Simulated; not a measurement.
**Run on MnAu₂ (I4/mmm) — exchange couplings and spin waves by the force theorem**

Computed with DFT, PBE, PAW with the program's default frozen-core files, scalar-relativistic.

Command: `dft run input.yaml --threads 2 --pin off --max-ram 6144MiB --backend cpu --events-out ev --progress --plain --runs-dir out`

```yaml
crystal:
  lattice:
    - [-1.6815, 1.6815, 4.296]
    - [1.6815, -1.6815, 4.296]
    - [1.6815, 1.6815, -4.296]
  atoms:
    - { symbol: Mn, position: [0.0, 0.0, 0.0], spin: 3.8 }
    - { symbol: Au, position: [0.35, 0.35, 0.0] }
    - { symbol: Au, position: [0.65, 0.65, 0.0] }
magnetization:
  spin_polarized: true
kpoints:
  mp_grid: { grid: [12, 12, 12] }
  band_path:
    path:
      - [0.0, 0.0, 0.0]
      - [0.0, 0.0, 0.5]
      - [0.25, 0.25, 0.25]
      - [0.0, 0.5, 0.0]
      - [0.0, 0.0, 0.0]
      - [0.5, 0.5, -0.5]
      - [0.2883005673, 0.7116994327, -0.2883005673]
      - [-0.2883005673, 0.2883005673, 0.2883005673]
      - [0.0, 0.0, 0.0]
    npoints: 8
scf:
  occupations: { method: fermi_dirac, width: 0.05 }
  lower_state_search: "off"
hamiltonian:
  xc: pbe
  pseudopotentials: { kind: paw }
output:
  eigenvalues: false
  eigenstates:
    nscf_kmesh: { grid: [12, 12, 12] }
    top_band: c35
    exchange_couplings: { magnetic: [{ species: Mn }] }
```

The program prints:

```
settings of this run that can trade accuracy for cost: output.eigenvalues: false. Do not mix this run's numbers with those of runs without the same settings; the input reference describes each key
basis.fft_grid_basis auto: the FFT boxes are laid along the combinations [[1, 0, 1], [0, 1, 1], [0, 0, 1]] of the cell's own vectors, 3.363, 3.363 and 4.910 Å long. The dense box has 24×24×36 points. Along the cell's own vectors, as sized, it would have 36×36×36, 2.25 times as many. Of the 16 symmetry operations that the crystal satisfies within crystal.symmetry.tolerance (time reversal apart; of  …
Engine: dft
Pseudopotentials: kind: paw
Pseudopotential: Mn, paw, valence charge 15, recommended cutoff 420 eV (normal), Mn.paw
Pseudopotential: Au, paw, valence charge 19, recommended cutoff 420 eV (normal), Au.paw
Functional definition: PBE
  parameter kappa = 0.804
  parameter beta = 0.06672455060314922
  exchange = pbe_x(kappa = kappa, mu = beta*pi^2/3)
  correlation = pbe_c(beta = beta)
Crystal: 3 atoms, lattice volume = 48.587 Å³
Basis set: ecut = 420 eV, 963 PW (Γ), FFT grids on a1+a3, a2+a3, a3
Bands: 35, of which v1, the nominal top of the filled ones, is band 27 counted from 1 (26 counted from 0)
Symmetry: 16 space group operations
Space group: I4/mmm (ITA 139), of the structure as read, at distance tolerance 3.6e-5 Å
Magnetic group: BNS 139.531 (UNI 1191), of the structure as read, at distance tolerance 3.6e-5 Å
k-points: 163 of 1728
Non-local potential: Mn, projectors of the file, l = 0: 3, l = 1: 2, l = 2: 3, l = 3: 1
Non-local potential: Au, projectors of the file, l = 0: 3, l = 1: 2, l = 2: 2, l = 3: 1
PAW form: soft (Blöchl's): semilocal exchange-correlation on the pseudo side does not see the compensation charge
PAW one-centre angular grid: Mn, 590 points (default); XC on 64 Gauss nodes
PAW one-centre angular grid: Au, 590 points (default); XC on 64 Gauss nodes
Initial density: superposition of atomic densities (chi_scale 0.1, normalization cell, long waves kept (reshape's long-wave potential 0.00 eV rms))
Starting moments: Σ|m| = 3.8 μB on 1 of 3 sites
Initial wavefunctions: pseudopotential atomic-orbital guess
Functional: x = pbe(κ = 0.804, μ = 0.2195149727645171), c = pbe(β = 0.06672455060314922)
SCF iter   1: F=—  HF=-30213.099056 eV  |F-HF|=—  |Δ(HF+E_count)|=         —  Δρ=4.26e-1 (↑1.66e-1 ↓4.26e-1)  dr2=2.25e2  dr2_m=1.09e1  M=0.525 μB ∫|m|=0.677 μB  β_m=0.30  ethr=3.10e-3  ⟨swp⟩=5.3  Hψ=39692  notcnv=0  defer=28
preconditioner: auto → Kerker (q_TF=auto, 2.768 Å⁻¹)  [metal: Δε(μ)=0.001 eV  Ē_g=9.498 eV  σ=0.050 eV  W_gap=0.01  n_scr=14 (ndim 8)  ℏωp=28.7 eV  f_vac=0.000  D(μ)=4.22/eV (n_scr^D=44)]
spin=Collinear: Kerker preconditioning applied to the charge; magnetization (m = ρ↑ − ρ↓) channel mixes plain (no charge-response kernel on spin).
[...]
SCF iter  12: F=—  HF=-30197.589923 eV  |F-HF|=—  |Δ(HF+E_count)|=   1.93e-6  Δρ=1.28e-5 (↑9.38e-6 ↓1.28e-5)  dr2=2.19e-7  dr2_m=1.71e-8  M=4.009 μB ∫|m|=4.265 μB  β_m=0.96  ethr=2.98e-8  ⟨swp⟩=1.7  Hψ=11518  notcnv=0  defer=706
SCF iter  13: F=—  HF=-30197.589923 eV  |F-HF|=—  |Δ(HF+E_count)|=   1.24e-8  Δρ=8.51e-6 (↑5.95e-6 ↓8.51e-6)  dr2=1.14e-7  dr2_m=1.11e-9  M=4.009 μB ∫|m|=4.265 μB  β_m=0.98  ethr=1.89e-10  ⟨swp⟩=8.4  Hψ=36651  notcnv=0
SCF iter  14: F=-30197.589923 eV  HF=-30197.589923 eV  |F-HF|=1.25e-9  |Δ(HF+E_count)|=   1.48e-8  Δρ=1.03e-6 (↑1.03e-6 ↓6.43e-7)  dr2=1.70e-9  dr2_m=1.25e-10  M=4.009 μB ∫|m|=4.265 μB  ethr=1.89e-10  ⟨swp⟩=2.4  Hψ=22786  notcnv=0
[...]
Exchange couplings: 5 of 7 parts done
Exchange couplings: 6 of 7 parts done
SCF converged after 14 iterations
Magnetization: 4.0089 μB (28.5044 up, 24.4956 down)
Absolute magnetization: 4.2682 μB (∫|ρ↑−ρ↓|, with the PAW one-centre terms)
Spin contamination: 0.1733 ħ² per cell (⟨S²⟩ above its minimum at these occupations)
Per-site moments (μB) at R_I (Å): [(3.807830393613128, 1.115725950940967), (0.08197107355979263, 1.06326), (0.08197107355979336, 1.06326)]
Free energy (F): -30197.589923 eV
Harris-Foulkes:  -30197.589923 eV  (|F-HF|=1.25e-9)
Internal energy: -30197.583501 eV  (E = F + TS)
E sigma→0 (E₀):  -30197.586712 eV
Entropy (-TS):   -0.006423 eV (-2.141 meV/atom)
Fermi energy:    19.209454 eV
--- Per-component energies (eV) ---
  E_band       = -662.512517
  E_kinetic    = 1512.270182
  E_local      = -5361.484518  (includes V_loc(G=0)·N_el)
  E_nonlocal   = 394.022140
  E_hartree    = 2257.864590
  E_xc         = -569.985532
  E_vxc        = -696.369564  (∫ρ·V_xc dr)
  E_paw        = -20716.553116  (= ΣΔE_a)
  E_vpaw       = -1026.681776  (= ΣTr[D̂ρ^β])
  E_aug_tail   = 0.002777  (compensation charges beyond the density's cutoff)
  E_ewald      = -7713.720024
  E_smearing   = -0.006423  (= −TS)
  E_closure    = 0.000000  (closes the sum)
  Σ components = -30197.589923   (vs F -30197.589923, Δ=0.00e0)
--- Band table (eV; the first three rows and the last of 326) ---
  k-point 0 ↑: bands = ["-86.7342", "-86.7173", "-62.0838", "-38.3454", "-38.1541", "-38.1541", "-38.1237", "-38.1237", "-38.0876", "-30.8377", "-30.8377", "-30.8147", "9.5231", "13.4101", "13.4279", "13.6074", "13.7328", "14.0394", "14.6215", "14.6215", "14.9284", "14.9284", "15.9629", "16.0169", "16.6780", "16.6780", "17.2092", "17.7052", "21.3352", "22.3831", "28.2926", "28.2926", "28.8075", "28.8075", "29.6592"]
  k-point 1 ↑: bands = ["-86.7340", "-86.7174", "-62.0837", "-38.3442", "-38.1556", "-38.1536", "-38.1278", "-38.1243", "-38.0869", "-30.8389", "-30.8385", "-30.8144", "9.7416", "13.4793", "13.5018", "13.5688", "13.7042", "14.0461", "14.3097", "14.7481", "14.8686", "14.9127", "15.6635", "16.1444", "16.6976", "17.0804", "17.1826", "17.7876", "21.5746", "22.5756", "26.7975", "27.0259", "27.5577", "28.1951", "31.9606"]
  k-point 2 ↑: bands = ["-86.7333", "-86.7179", "-62.0834", "-38.3406", "-38.1598", "-38.1512", "-38.1394", "-38.1258", "-38.0859", "-30.8417", "-30.8407", "-30.8138", "10.3510", "13.4033", "13.5156", "13.6284", "13.7463", "13.9838", "14.1522", "14.4745", "14.8765", "15.0422", "15.7294", "16.2376", "16.7424", "17.1207", "17.5188", "17.8193", "22.2977", "23.1116", "24.8570", "25.4912", "26.2246", " …
  k-point 162 ↓: bands = ["-86.6608", "-86.6559", "-57.9313", "-38.2122", "-38.0948", "-38.0948", "-38.0590", "-38.0238", "-38.0238", "-26.7595", "-26.7595", "-26.7512", "11.7727", "12.2471", "12.5266", "12.7896", "13.7778", "13.7778", "14.8162", "14.9914", "15.4012", "16.1914", "16.1914", "16.9700", "20.1200", "20.5775", "20.5775", "20.7569", "20.9668", "24.3259", "24.3259", "29.9597", "30.0261", …
settings of this run that can trade accuracy for cost: output.eigenvalues: false. Do not mix this run's numbers with those of runs without the same settings; the input reference describes each key
```

exchange_couplings.tsv:

```
# site	partner	cell_1	cell_2	cell_3	displacement_x_ang	displacement_y_ang	displacement_z_ang	distance_ang	coupling_mev
# format = dft-exchange-couplings/3
# nscf_kmesh_grid = 12 12 12
# n_bands = 62
# mesh_fermi_ev = 19.209
# occupation_method = fermi_dirac
# smearing_width_ev = 0.05
# xc_rung = gga
# a1_ang = -1.6815 1.6815 4.296
# a2_ang = 1.6815 -1.6815 4.296
# a3_ang = 1.6815 1.6815 -4.296
# atom = 0 Mn magnetic 0 0 0 4.0012 7.548 0.034664 -
# atom = 1 Au relaxed 0.35 0.35 0 0.0047931 0.013003 0.00036921 -
# atom = 2 Au relaxed 0.65 0.65 0 0.0047931 0.013003 0.00036921 -
# moments = constrained
# kernel_scale = 1.0003
# constrained_moments_mub = 3.7975
# turning_moments_mub = 4.0108
# field_residual = 0.0031025
# moved_by_upper_bands = 0.0053724
# mean_field_moved_by_upper_bands = 0.00084344
# mean_field_temperature_k = 741.51
# mean_field_q_frac = 0 0 0
# no_ordering_temperature = mean_unsettled
# no_stiffness = unsettled
# whole_within_ang = 20.178
0	0	-1	0	-1	0	-3.363	0	3.363	11.693
0	0	0	-1	-1	-3.363	0	0	3.363	11.693
0	0	0	1	1	3.363	0	0	3.363	11.693
0	0	1	0	1	0	3.363	0	3.363	11.693
0	0	-1	-1	-2	-3.363	-3.363	-7.1054e-15	4.756	0.52948
0	0	-1	1	0	3.363	-3.363	-7.1054e-15	4.756	0.52948
0	0	1	-1	0	-3.363	3.363	-7.1054e-15	4.756	0.52948
0	0	1	1	2	3.363	3.363	0	4.756	0.52948
0	0	-1	-1	-1	-1.6815	-1.6815	-4.296	4.9102	5.9434
0	0	-1	0	0	1.6815	-1.6815	-4.296	4.9102	5.9434
0	0	0	-1	0	-1.6815	1.6815	-4.296	4.9102	5.9434
0	0	0	0	-1	-1.6815	-1.6815	4.296	4.9102	5.9434
0	0	0	0	1	1.6815	1.6815	-4.296	4.9102	5.9434
0	0	0	1	0	1.6815	-1.6815	4.296	4.9102	5.9434
0	0	1	0	0	-1.6815	1.6815	4.296	4.9102	5.9434
0	0	1	1	1	1.6815	1.6815	4.296	4.9102	5.9434
0	0	-2	0	-2	0	-6.726	0	6.726	-0.57697
0	0	0	-2	-2	-6.726	0	0	6.726	-0.57697
0	0	0	2	2	6.726	0	0	6.726	-0.57697
[...]
```

magnon_bands.tsv:

```
# distance_inv_ang	q_1	q_2	q_3	is_on_mesh	least_cost_mev	mode	energy_mev	sense
# format = dft-magnon-bands/1
# nscf_kmesh_grid = 12 12 12
# whole_turn_by_bands_mev = 17.701
# magnetic_atoms = 0
# least_rotation_mev = 3.5056
# least_rotation_q_frac = 0.083333 0.083333 -0.083333
# least_rotation_pattern = 1 0
0	0	0	0	1	0	1	0	1
0.16514	0	0	0.0625	0	6.1436	1	6.1271	1
0.33028	0	0	0.125	0	22.732	1	22.671	1
0.49542	0	0	0.1875	0	48.286	1	48.157	1
0.66055	0	0	0.25	1	80.428	1	80.213	1
0.82569	0	0	0.3125	0	117.69	1	117.37	1
0.99083	0	0	0.375	0	138.04	1	137.67	1
1.156	0	0	0.4375	0	142.71	1	142.32	1
1.3211	0	0	0.5	1	142.87	1	142.48	1
1.3668	0.03125	0.03125	0.46875	0	142.53	1	142.15	1
1.4125	0.0625	0.0625	0.4375	0	141.49	1	141.11	1
1.4582	0.09375	0.09375	0.40625	0	139.71	1	139.33	1
1.5039	0.125	0.125	0.375	0	137.4	1	137.04	1
1.5496	0.15625	0.15625	0.34375	0	135.03	1	134.67	1
1.5953	0.1875	0.1875	0.3125	0	133.09	1	132.73	1
1.641	0.21875	0.21875	0.28125	0	131.88	1	131.52	1
1.6867	0.25	0.25	0.25	1	131.47	1	131.12	1
1.8035	0.21875	0.28125	0.21875	0	131.63	1	131.28	1
1.9203	0.1875	0.3125	0.1875	0	130.52	1	130.17	1
2.0371	0.15625	0.34375	0.15625	0	124.56	1	124.22	1
2.1538	0.125	0.375	0.125	0	114.58	1	114.27	1
2.2706	0.09375	0.40625	0.09375	0	105.95	1	105.66	1
2.3874	0.0625	0.4375	0.0625	0	102.02	1	101.75	1
2.5041	0.03125	0.46875	0.03125	0	103.41	1	103.13	1
2.6209	0	0.5	0	1	105.39	1	105.11	1
2.7463	0	0.4375	0	0	98.014	1	97.751	1
2.8717	0	0.375	0	0	81.313	1	81.095	1
2.9971	0	0.3125	0	0	62.382	1	62.214	1
3.1225	0	0.25	0	1	43.165	1	43.049	1
3.2479	0	0.1875	0	0	26.778	1	26.707	1
3.3733	0	0.125	0	0	13.113	1	13.078	1
3.4987	0	0.0625	0	0	3.7858	1	3.7756	1
3.6241	0	0	0	1	0	1	0	1
3.7155	0.0625	0.0625	-0.0625	0	1.8954	1	1.8903	1
3.8069	0.125	0.125	-0.125	0	8.0236	1	8.0021	1
3.8983	0.1875	0.1875	-0.1875	0	19.257	1	19.205	1
3.9897	0.25	0.25	-0.25	1	41.513	1	41.402	1
[...]
```

In the table E = −Σ J e_i·e_j over ordered pairs, so positive J favours parallel moments; the file's long notes are left out. Convergence in k wasn't tested.

Site moments (μB): Mn1 3.81, Au2 0.08, Au3 0.08. Cell moment 4.01 μB.

The magnetic group in the log treats spin as a scalar label, without spin–orbit coupling.

The runs typed with the search for lower states off end where their start leads. Spin–orbit coupling is left out although heavy atoms are present. These are results for the start and cell typed. The real compound can order otherwise, in a larger cell, or not at all, since semilocal functionals at zero temperature often overstate magnetism.

It took 12 min on 2 threads of Arm Neoverse V2, on a shared host, peak memory 1.7 GiB.
